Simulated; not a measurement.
# GdPd3 (Pm-3m): further runs

Runs on GdPd3. Level: PBEsol. Tasks: single point.

All numbers are computed with an electronic-structure code; they aren't measurements. Logs are shortened: lines on timing, memory, paths and dates and some standing lists are left out, and cuts for length are marked.

### 1 The crystal as given

Symmetry: Pm-3m, No. 221, cubic system. Conventional cell: a = 4.080 Å, b = 4.080 Å, c = 4.080 Å, α = 90.00°, β = 90.00°, γ = 90.00°. Around Gd (site symmetry m-3m) lie 12 Pd at 2.88 Å. Pd (site symmetry 4/mmm) is surrounded by 4 Gd at 2.88 Å and 8 Pd at 2.88 Å.

### 2 Single point, PBEsol, collinear spin, ferromagnetic start

input.yaml

```yaml
crystal:
  lattice:
    - [4.08, 0.0, 0.0]
    - [0.0, 4.08, 0.0]
    - [0.0, 0.0, 4.08]
  atoms:
    - { symbol: Gd, position: [0.0, 0.0, 0.0], spin: 10.5 }
    - { symbol: Pd, position: [0.5, 0.5, 0.0] }
    - { symbol: Pd, position: [0.5, 0.0, 0.5] }
    - { symbol: Pd, position: [0.0, 0.5, 0.5] }
hamiltonian:
  xc: pbesol
  pseudopotentials: { kind: paw }
magnetization:
  spin_polarized: true
  initial_magnetization: 10.5
  spin_locking: { lock_magnetization: hard }
kpoints:
  mp_grid: { grid: [6, 6, 6] }
scf:
  occupations: { method: fermi_dirac, width: 0.05 }
  lower_state_search: "off"
output:
  forces: true
  stress: true
  eigenvalues: true
```

Potentials or basis: built-in PAW.

Command:

```console
dft run input.yaml --threads 2 --pin off --max-ram 5632MiB --backend cpu --events-out ev --progress --plain --runs-dir out
```

What it wrote:

```text
Warning: output.stress: scf.convergence.dr2_threshold = 1e-7 eV (the SCF's general default) is looser than the 4e-10 eV advised for a printed stress (1e-10 eV for each atom of the cell: 4). What an SCF threshold leaves in a stress goes as its square root, and in the free energy as the threshold itself, and one threshold admits the most on a small cell: of the crystals measured, under no hybrid functional and no lock of the moments, on runs that ended without the residual-converged pass, on stresses that held no estimate of that error, the worst erred by over 100 MPa in a component at 1e-7 eV an atom and by under 5 at 1e-10. Set scf.convergence.dr2_threshold to 4e-10 eV or tighter. The threshold is an SCF's pass mark: one that does not reach it within its budget of iterations ends unconverged, or closes short of it on a stop that the run arms, and scf.convergence.dr2_threshold's page says what that costs each kind of run
Warning: RAYON_NUM_THREADS=2 ignored (pool sized by the plan → 2); use --threads N
Engine: dft, x86_64-unknown-linux-gnu
Pseudopotentials: kind: paw
Pseudopotential: Gd, paw, valence charge 18, recommended cutoff 420 eV (normal), Gd.paw
Pseudopotential: Pd, paw, valence charge 18, recommended cutoff 420 eV (normal), Pd.paw
Functional definition: PBEsol
  exchange = pbesol_x
  correlation = pbesol_c
Crystal: 4 atoms, lattice volume = 67.917 Å³
Basis set: ecut = 420 eV, 1357 PW (Γ), exchange–correlation on 60×60×60 points (8 copies of the dense FFT grid, shifted against one another)
Bands: 50, of which v1, the nominal top of the filled ones, is band 36 counted from 1 (35 counted from 0)
Symmetry: 48 space group operations
Space group: Pm-3m (ITA 221), of the structure as read, at distance tolerance 4.1e-5 Å
Magnetic group: BNS 221.92 (UNI 1594), of the structure as read, at distance tolerance 4.1e-5 Å
k-points: 20 of 216
Non-local potential: Gd, projectors of the file, l = 0: 3, l = 1: 2, l = 2: 2, l = 3: 3
Non-local potential: Pd, projectors of the file, l = 0: 2, l = 1: 2, l = 2: 2, l = 3: 1
PAW form: soft (Blöchl's): semilocal exchange-correlation on the pseudo side does not see the compensation charge
PAW frozen core: Gd, regenerated for the run's functional, and the local potential with it (the file was generated under x = pbe(κ = 0.804, μ = 0.2195149727645171), c = pbe(β = 0.06672455060314922))
PAW frozen core: Pd, regenerated for the run's functional, and the local potential with it (the file was generated under x = pbe(κ = 0.804, μ = 0.2195149727645171), c = pbe(β = 0.06672455060314922))
PAW one-centre angular grid: Gd, 590 points (default); XC on 64 Gauss nodes
PAW one-centre angular grid: Pd, 590 points (default); XC on 64 Gauss nodes
Initial density: superposition of atomic densities (chi_scale 0.1, normalization cell, long waves kept (reshape's long-wave potential 0.00 eV rms))
Starting moments: Σ|m| = 10.5 μB on 1 of 4 sites
Initial wavefunctions: pseudopotential atomic-orbital guess
Functional: x = pbesol(κ = 0.804, μ = 0.12345679012345678), c = pbesol(β = 0.046)
SCF iter   1: F=—  HF=-29978.510862 eV  |F-HF|=—  |Δ(HF+E_count)|=         —  Δρ=7.32e-1 (↑1.75e-1 ↓7.32e-1)  dr2=8.29e2  dr2_m=5.65e1  M=10.500 μB ∫|m|=10.500 μB  β_m=0.30  ethr=3.10e-3  ⟨swp⟩=6.4  Hψ=7222  notcnv=0  defer=4
preconditioner: auto → Kerker (q_TF=auto, 2.755 Å⁻¹)  [metal: Δε(μ)=0.017 eV  Ē_g=11.492 eV  σ=0.050 eV  W_gap=0.08  n_scr=26 (ndim 8)  ℏωp=30.6 eV  f_vac=0.000  D(μ)=6.73/eV (n_scr^D=80)]
spin=Collinear: Kerker preconditioning applied to the charge; magnetization (m = ρ↑ − ρ↓) channel mixes plain (no charge-response kernel on spin).
SCF iter   2: F=—  HF=-30037.724092 eV  |F-HF|=—  |Δ(HF+E_count)|=    5.92e1  Δρ=6.59e-1 (↑6.59e-1 ↓2.74e-1)  dr2=5.33e2  dr2_m=2.62e1  M=10.500 μB ∫|m|=10.500 μB  β_m=0.24  ethr=3.10e-3  ⟨swp⟩=10.0  Hψ=8110  notcnv=1  defer=151
SCF iter   3: F=—  HF=-29949.552771 eV  |F-HF|=—  |Δ(HF+E_count)|=    8.82e1  Δρ=2.31e-1 (↑6.91e-2 ↓2.31e-1)  dr2=3.76e1  dr2_m=7.13e0  M=10.500 μB ∫|m|=10.501 μB  β_m=0.26  ethr=3.10e-3  ⟨swp⟩=5.0  Hψ=6002  notcnv=0  defer=123
SCF iter   4: F=—  HF=-29945.721627 eV  |F-HF|=—  |Δ(HF+E_count)|=    3.83e0  Δρ=1.81e-1 (↑1.31e-1 ↓1.81e-1)  dr2=2.82e0  dr2_m=1.48e1  M=10.500 μB ∫|m|=10.501 μB  β_m=0.24  ethr=3.10e-3  ⟨swp⟩=4.0  Hψ=4377  notcnv=0  defer=108
SCF iter   5: F=—  HF=-29949.974443 eV  |F-HF|=—  |Δ(HF+E_count)|=    4.25e0  Δρ=1.57e-1 (↑3.95e-2 ↓1.57e-1)  dr2=1.16e1  dr2_m=4.63e0  M=10.500 μB ∫|m|=10.501 μB  β_m=0.19  ethr=3.10e-3  ⟨swp⟩=3.9  Hψ=4053  notcnv=0  defer=109
SCF iter   6: F=—  HF=-29950.079459 eV  |F-HF|=—  |Δ(HF+E_count)|=   1.05e-1  Δρ=8.79e-2 (↑3.42e-2 ↓8.79e-2)  dr2=5.69e0  dr2_m=1.02e0  M=10.500 μB ∫|m|=10.500 μB  β_m=0.59  ethr=3.10e-3  ⟨swp⟩=2.3  Hψ=2757  notcnv=0  defer=106
SCF iter   7: F=—  HF=-29948.213802 eV  |F-HF|=—  |Δ(HF+E_count)|=    1.87e0  Δρ=8.56e-2 (↑8.56e-2 ↓2.64e-2)  dr2=2.04e0  dr2_m=1.93e0  M=10.500 μB ∫|m|=10.500 μB  β_m=0.80  ethr=3.10e-3  ⟨swp⟩=3.2  Hψ=3434  notcnv=0  defer=110
SCF iter   8: F=—  HF=-29947.760175 eV  |F-HF|=—  |Δ(HF+E_count)|=   4.54e-1  Δρ=5.14e-2 (↑5.14e-2 ↓1.97e-2)  dr2=6.23e-1  dr2_m=7.71e-1  M=10.500 μB ∫|m|=10.500 μB  β_m=0.90  ethr=2.84e-3  ⟨swp⟩=3.2  Hψ=3588  notcnv=0  defer=111
SCF iter   9: F=—  HF=-29947.694824 eV  |F-HF|=—  |Δ(HF+E_count)|=   6.54e-2  Δρ=3.30e-2 (↑3.30e-2 ↓1.48e-2)  dr2=2.04e-1  dr2_m=3.51e-1  M=10.500 μB ∫|m|=10.500 μB  β_m=0.85  ethr=8.65e-4  ⟨swp⟩=2.5  Hψ=2868  notcnv=0  defer=115
SCF iter  10: F=—  HF=-29947.670178 eV  |F-HF|=—  |Δ(HF+E_count)|=   2.46e-2  Δρ=2.30e-3 (↑2.30e-3 ↓1.32e-3)  dr2=8.87e-3  dr2_m=2.14e-4  M=10.500 μB ∫|m|=10.500 μB  β_m=0.93  ethr=2.83e-4  ⟨swp⟩=3.6  Hψ=3736  notcnv=0  defer=115
SCF iter  11: F=—  HF=-29947.673928 eV  |F-HF|=—  |Δ(HF+E_count)|=   3.75e-3  Δρ=5.18e-3 (↑5.18e-3 ↓2.64e-4)  dr2=1.86e-2  dr2_m=3.93e-3  M=10.500 μB ∫|m|=10.500 μB  β_m=0.93  ethr=1.23e-5  ⟨swp⟩=2.0  Hψ=3141  notcnv=0  defer=115
SCF iter  12: F=—  HF=-29947.669922 eV  |F-HF|=—  |Δ(HF+E_count)|=   4.01e-3  Δρ=2.87e-3 (↑2.87e-3 ↓1.72e-4)  dr2=4.94e-3  dr2_m=1.43e-3  M=10.500 μB ∫|m|=10.500 μB  β_m=0.81  ethr=1.23e-5  ⟨swp⟩=2.0  Hψ=2988  notcnv=0  defer=115
SCF iter  13: F=—  HF=-29947.668498 eV  |F-HF|=—  |Δ(HF+E_count)|=   1.42e-3  Δρ=2.18e-4 (↑2.18e-4 ↓7.84e-5)  dr2=2.47e-5  dr2_m=1.15e-5  M=10.500 μB ∫|m|=10.500 μB  β_m=0.82  ethr=6.86e-6  ⟨swp⟩=2.0  Hψ=3142  notcnv=0  defer=115
SCF iter  14: F=—  HF=-29947.668502 eV  |F-HF|=—  |Δ(HF+E_count)|=   3.62e-6  Δρ=2.84e-5 (↑1.63e-5 ↓2.84e-5)  dr2=1.34e-6  dr2_m=1.68e-7  M=10.500 μB ∫|m|=10.500 μB  β_m=0.87  ethr=3.43e-8  ⟨swp⟩=2.3  Hψ=3127  notcnv=0  defer=116
SCF iter  15: F=—  HF=-29947.668502 eV  |F-HF|=—  |Δ(HF+E_count)|=   1.38e-7  Δρ=7.69e-6 (↑4.92e-6 ↓7.69e-6)  dr2=1.17e-7  dr2_m=9.35e-9  M=10.500 μB ∫|m|=10.500 μB  β_m=0.94  ethr=1.86e-9  ⟨swp⟩=2.1  Hψ=2834  notcnv=0  defer=115
SCF iter  16: F=-29947.668502 eV  HF=-29947.668502 eV  |F-HF|=4.53e-9  |Δ(HF+E_count)|=   1.72e-8  Δρ=1.69e-6 (↑1.49e-6 ↓1.69e-6)  dr2=8.04e-9  dr2_m=2.25e-10  M=10.500 μB ∫|m|=10.500 μB  ethr=1.39e-10  ⟨swp⟩=12.1  Hψ=9071  notcnv=0
SCF 1 converged in 16 iterations: F = -29947.668502 eV  dr2 = 8.04e-9
SCF converged after 16 iterations
Stability checked in part: among states of this total moment the steps that led to this state did not find it unstable. No probe was made; neither looks for a lower state of another moment (fixed_total_moment; see scf.lower_state_search)
Magnetization: 10.5000 μB (41.2500 up, 30.7500 down)
Absolute magnetization: 10.5000 μB (∫|ρ↑−ρ↓|, with the PAW one-centre terms)
Spin contamination: 0.0077 ħ² per cell (⟨S²⟩ above its minimum at these occupations)
Per-site moments (μB) at R_I (Å): [(7.25615361445255, 1.1900607127369596), (0.7769905489260889, 1.1900607127369596), (0.7769905489260874, 1.1900607127369596), (0.7769905489260864, 1.1900607127369596)]
Free energy (F): -29947.668502 eV
Harris-Foulkes:  -29947.668502 eV  (|F-HF|=4.53e-9)
Internal energy: -29947.634724 eV  (E = F + TS)
E sigma→0 (E₀):  -29947.651613 eV
Entropy (-TS):   -0.033778 eV (-8.444 meV/atom)
Fermi energy:    19.225902 (↑ 20.787704, ↓ 17.664101) eV
--- Per-component energies (eV) ---
  E_band       = -377.740452
  E_kinetic    = 1955.072647
  E_local      = -7156.713385  (includes V_loc(G=0)·N_el)
  E_nonlocal   = 945.149744
  E_hartree    = 2932.408621
  E_xc         = -739.214226
  E_vxc        = -891.847713  (∫ρ·V_xc dr)
  E_paw        = -17400.316314  (= ΣΔE_a)
  E_vpaw       = -1094.223221  (= ΣTr[D̂ρ^β])
  E_aug_tail   = 0.000551  (compensation charges beyond the density's cutoff)
  E_ewald      = -10485.591104
  E_core_change = 1.568743  (= ΣΔE_core)
  E_smearing   = -0.033778  (= −TS)
  E_closure    = -0.000000  (closes the sum)
  Σ components = -29947.668502   (vs F -29947.668502, Δ=0.00e0)
--- Forces (eV/Å), atoms counted from 1 ---
  atom   1  Gd    -0.00000000     0.00000000     0.00000000
  atom   2  Pd     0.00000000     0.00000000     0.00000000
  atom   3  Pd     0.00000000    -0.00000000    -0.00000000
  atom   4  Pd     0.00000000     0.00000000     0.00000000
  max |Σ_I F_I| component: 1.51e-28 eV/Å
--- Stress (GPa, compression-positive) ---
        9.009314       0.000000       0.000000
        0.000000       9.009314       0.000000
        0.000000       0.000000       9.009314
  P = ⅓ Tr σ = 9.0093 GPa (90.093 kbar)
--- Band table (eV; the first three rows and the last of 40) ---
  k-point 0 ↑: bands = ["-65.9152", "-65.8866", "-65.8866", "-31.7318", "-31.7318", "-31.7318", "-31.6363", "-31.6363", "-31.6363", "-31.5621", "-31.5621", "-31.5621", "-24.9674", "-2.4902", "-2.4902", "-2.4902", "11.9901", "13.3592", "13.3592", "13.6695", "13.7295", "13.7295", "13.7295", "15.4561", "15.4561", "15.4561", "15.4705", "15.4705", "15.4705", "15.4802", "15.8349", "15.8349", "15.8349", "17.0709", "17.0709", "17.5721", "17.8765", "17.8765", "17.8765", "22.0429", "22.0429", "22.1730", "22.1730", "22.1730", "24.8883", "24.8883", "24.8883", "29.2395", "29.2395", "29.2395"]
  k-point 1 ↑: bands = ["-65.9135", "-65.8883", "-65.8866", "-31.7255", "-31.7255", "-31.7217", "-31.6381", "-31.6381", "-31.6367", "-31.5738", "-31.5666", "-31.5666", "-24.9643", "-2.5421", "-2.4957", "-2.4957", "12.3424", "13.5509", "13.5718", "13.8178", "13.8380", "13.9153", "13.9153", "15.3947", "15.3947", "15.4311", "15.4425", "15.4709", "15.4709", "15.4781", "15.7595", "16.0150", "16.0150", "16.9212", "17.1136", "17.4106", "17.4217", "17.4217", "17.8770", "20.1999", "21.8667", "21.8978", "21.8978", "23.0841", "24.8002", "25.1723", "25.1723", "27.9324", "29.9271", "29.9271"]
  k-point 2 ↑: bands = ["-65.9091", "-65.8926", "-65.8866", "-31.7102", "-31.7102", "-31.6941", "-31.6439", "-31.6439", "-31.6376", "-31.6048", "-31.5761", "-31.5761", "-24.9581", "-2.6435", "-2.5065", "-2.5065", "13.2540", "13.9648", "14.0381", "14.1155", "14.2282", "14.4369", "14.4369", "15.2755", "15.3319", "15.3319", "15.3510", "15.4656", "15.4656", "15.5014", "15.6566", "16.2449", "16.2449", "16.5946", "16.6023", "16.6023", "16.9718", "17.2201", "17.8780", "18.0963", "21.0928", "21.0928", "21.4826", "23.2251", "24.6390", "26.4038", "26.4038", "26.7912", "29.7367", "29.9558"]
  k-point 19 ↓: bands = ["-65.3981", "-65.3981", "-65.3981", "-31.2382", "-31.2382", "-31.2382", "-31.2157", "-31.0942", "-31.0942", "-31.0942", "-31.0065", "-31.0065", "-21.7465", "-0.2052", "-0.2052", "-0.2052", "14.1039", "14.1039", "14.1039", "14.4951", "15.8140", "15.8140", "15.8140", "16.4125", "16.4125", "16.4125", "16.6437", "16.6437", "18.2084", "18.2084", "18.2084", "19.1400", "20.5674", "20.5674", "20.5674", "20.7164", "20.7164", "20.7164", "21.0699", "21.6631", "21.6631", "21.6631", "21.7636", "21.7636", "21.7636", "26.0172", "26.0172", "29.6314", "30.5587", "30.5587"]
```

Run time: 4.7 s. Hardware: 2 threads of Intel Xeon Platinum 8488C (Sapphire Rapids), shared host; peak memory 0.45 GiB.

What came out:

```yaml
Free_energy: -29947.6685 eV
Pressure: 9.0 GPa
Net_moment: 10.50 μB per cell
Absolute_moment: 10.50 μB per cell
Site_moments: Gd +7.26; Pd +0.78 μB
```

Caveat: spin-orbit coupling is left out, which moves the levels of the heavy elements; the total moment is fixed, so each spin has its own Fermi level; without U or exact exchange the f levels are misplaced, which can shift volumes; the PAW data sets come from PBE, with cores solved anew for the run's functional, which leaves a small shift of forces and pressure; the thresholds are loose for stress. The state reached can hang on the start; a lower one may exist.

### 3 Single point, PBEsol, collinear spin, ferromagnetic start

Changes to input.yaml since step 2:

```diff
@@ -6,3 +6,3 @@
   atoms:
-    - { symbol: Gd, position: [0.0, 0.0, 0.0], spin: 10.5 }
+    - { symbol: Gd, position: [0.0, 0.0, 0.0], spin: 14.0 }
     - { symbol: Pd, position: [0.5, 0.5, 0.0] }
@@ -15,3 +15,3 @@
   spin_polarized: true
-  initial_magnetization: 10.5
+  initial_magnetization: 14.0
   spin_locking: { lock_magnetization: hard }
```

Potentials or basis: built-in PAW.

Command:

```console
dft run input.yaml --threads 2 --pin off --max-ram 5632MiB --backend cpu --events-out ev --progress --plain --runs-dir out
```

What it wrote:

```text
Warning: output.stress: scf.convergence.dr2_threshold = 1e-7 eV (the SCF's general default) is looser than the 4e-10 eV advised for a printed stress (1e-10 eV for each atom of the cell: 4). What an SCF threshold leaves in a stress goes as its square root, and in the free energy as the threshold itself, and one threshold admits the most on a small cell: of the crystals measured, under no hybrid functional and no lock of the moments, on runs that ended without the residual-converged pass, on stresses that held no estimate of that error, the worst erred by over 100 MPa in a component at 1e-7 eV an atom and by under 5 at 1e-10. Set scf.convergence.dr2_threshold to 4e-10 eV or tighter. The threshold is an SCF's pass mark: one that does not reach it within its budget of iterations ends unconverged, or closes short of it on a stop that the run arms, and scf.convergence.dr2_threshold's page says what that costs each kind of run
Warning: RAYON_NUM_THREADS=2 ignored (pool sized by the plan → 2); use --threads N
[... 7 set-up lines as earlier in the session ...]
Crystal: 4 atoms, lattice volume = 67.917 Å³
Basis set: ecut = 420 eV, 1357 PW (Γ), exchange–correlation on 60×60×60 points (8 copies of the dense FFT grid, shifted against one another)
Bands: 52, of which v1, the nominal top of the filled ones, is band 36 counted from 1 (35 counted from 0)
[... 2 set-up lines as earlier in the session ...]
Magnetic group: BNS 221.92 (UNI 1594), of the structure as read, at distance tolerance 4.1e-5 Å
k-points: 20 of 216
[... 2 set-up lines as earlier in the session ...]
[... 38 lines left out ...]
--- Per-component energies (eV) ---
  E_band       = -386.919803
  E_kinetic    = 1958.331126
  E_local      = -7134.092663  (includes V_loc(G=0)·N_el)
  E_nonlocal   = 941.849520
  E_hartree    = 2914.147780
  E_xc         = -740.515723
  E_vxc        = -893.611170  (∫ρ·V_xc dr)
  E_paw        = -17396.438802  (= ΣΔE_a)
  E_vpaw       = -1087.687451  (= ΣTr[D̂ρ^β])
  E_aug_tail   = 0.000550  (compensation charges beyond the density's cutoff)
  E_ewald      = -10485.591104
  E_core_change = 1.568743  (= ΣΔE_core)
  E_smearing   = -0.052969  (= −TS)
  E_closure    = -0.000000  (closes the sum)
  Σ components = -29940.793543   (vs F -29940.793543, Δ=0.00e0)
--- Forces (eV/Å), atoms counted from 1 ---
  atom   1  Gd    -0.00000000     0.00000000     0.00000000
  atom   2  Pd     0.00000000    -0.00000000     0.00000000
  atom   3  Pd    -0.00000000    -0.00000000     0.00000000
  atom   4  Pd     0.00000000     0.00000000     0.00000000
  max |Σ_I F_I| component: 9.05e-29 eV/Å
--- Stress (GPa, compression-positive) ---
       22.882702      -0.000000       0.000000
        0.000000      22.882702       0.000000
       -0.000000       0.000000      22.882702
  P = ⅓ Tr σ = 22.8827 GPa (228.827 kbar)
--- Band table (eV; the first three rows and the last of 40) ---
  k-point 0 ↑: bands = ["-66.8334", "-66.8053", "-66.8053", "-32.6760", "-32.6760", "-32.6760", "-32.4879", "-32.4879", "-32.4879", "-32.4712", "-32.4712", "-32.4712", "-23.9795", "-1.6167", "-1.6167", "-1.6167", "11.5847", "12.8482", "12.8482", "12.9359", "13.0847", "13.0847", "13.0847", "15.2180", "15.2180", "15.2180", "16.1785", "16.1785", "16.3706", "16.3706", "16.3706", "16.3867", "16.3867", "16.3867", "16.4009", "16.7234", "17.0296", "17.0296", "17.0296", "21.8049", "21.8049", "21.8049", "21.8549", "21.8549", "25.1831", "25.1831", "25.1831", "28.9408", "28.9408", "28.9408", "29.4992", "31.0037"]
  k-point 1 ↑: bands = ["-66.8318", "-66.8070", "-66.8053", "-32.6715", "-32.6715", "-32.6679", "-32.4897", "-32.4897", "-32.4883", "-32.4807", "-32.4739", "-32.4739", "-23.9765", "-1.6766", "-1.6232", "-1.6232", "11.9225", "13.0277", "13.0552", "13.1274", "13.1676", "13.2668", "13.2668", "15.0905", "15.2866", "15.2866", "16.0144", "16.0512", "16.3012", "16.3012", "16.4010", "16.4182", "16.4182", "16.4250", "16.4381", "16.6407", "16.6920", "16.6920", "17.0300", "19.8023", "21.6673", "21.6673", "21.7170", "23.0359", "25.0863", "25.2235", "25.2235", "27.5784", "29.7085", "29.7085", "29.7684", "31.5909"]
  k-point 2 ↑: bands = ["-66.8275", "-66.8112", "-66.8053", "-32.6618", "-32.6618", "-32.6488", "-32.5027", "-32.4959", "-32.4959", "-32.4891", "-32.4774", "-32.4774", "-23.9706", "-1.7931", "-1.6361", "-1.6361", "12.7479", "13.3704", "13.4469", "13.5845", "13.6043", "13.7870", "13.7870", "14.8073", "15.3431", "15.3431", "15.6667", "15.6667", "15.6838", "15.7487", "16.2767", "16.3775", "16.4642", "16.4957", "16.4957", "16.5554", "16.5554", "16.7026", "17.0309", "17.6638", "21.0361", "21.0361", "21.4030", "23.4616", "24.9093", "26.1876", "26.1876", "26.3467", "29.3217", "29.7106", "29.7106", "30.5008"]
  k-point 19 ↓: bands = ["-65.8844", "-65.8844", "-65.8844", "-31.7498", "-31.6556", "-31.6556", "-31.6556", "-31.5443", "-31.5443", "-31.5158", "-31.5158", "-31.5158", "-20.5019", "1.0123", "1.0123", "1.0123", "13.9743", "13.9743", "13.9743", "14.4308", "15.5787", "15.5787", "15.5787", "16.1331", "16.1331", "16.1331", "16.4293", "16.4293", "17.8584", "17.8584", "17.8584", "19.0417", "21.5090", "21.5090", "21.5090", "21.7224", "21.7224", "21.7224", "21.7654", "21.7654", "21.7654", "21.9742", "22.3282", "22.3282", "22.3282", "27.0135", "27.0135", "30.1669", "31.1991", "31.1991", "31.1991", "34.2766"]
```

It took 4.2 s on 2 threads of Intel Xeon Platinum 8488C (Sapphire Rapids), shared host; peak memory 0.45 GiB.

Results:

- Free energy: -29940.7935 eV
- Pressure: 22.9 GPa
- Net moment: 14.00 μB per cell
- Absolute moment: 14.00 μB per cell
- Site moments: Gd +7.76; Pd +1.48 μB

Caveat: spin-orbit coupling is left out, which moves the levels of the heavy elements; the total moment is fixed, so each spin has its own Fermi level; without U or exact exchange the f levels are misplaced, which can shift volumes; the PAW data sets come from PBE, with cores solved anew for the run's functional, which leaves a small shift of forces and pressure; the thresholds are loose for stress. The state reached can hang on the start; a lower one may exist.
